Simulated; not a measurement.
A run of the program:

input.yaml

```yaml
crystal:
  lattice:
    - [2.83, 0.0, 0.0]
    - [0.0, 2.83, 0.0]
    - [0.0, 0.0, 3.66]
  atoms:
    - { symbol: Pt, position: [0.5, 0.5, 0.5] }
    - { symbol: Mn, position: [0.0, 0.0, 0.0], spin: 4.77 }
hamiltonian:
  xc: pbe
  pseudopotentials: { kind: paw }
magnetization:
  spin_polarized: true
kpoints:
  mp_grid: { grid: [9, 9, 7] }
scf:
  occupations: { method: fermi_dirac, width: 0.05 }
output:
  forces: true
  stress: true
  eigenvalues: true
```

Potentials or basis: built-in PAW.

The run is started by

```console
$ dft run input.yaml --threads 2 --pin off --max-ram 5632MiB --backend cpu --events-out ev --progress --plain --runs-dir out
```

Hardware: 2 threads of Arm Neoverse V1, with other jobs on the host.

Question: How long does it take, and how much memory?

Answer: Run time: 3.8 s on 2 threads of Arm Neoverse V1, with other jobs on the host, peak memory 0.35 GiB. Counts: scf iterations 11, plane waves 545, k points 60, bands 23.
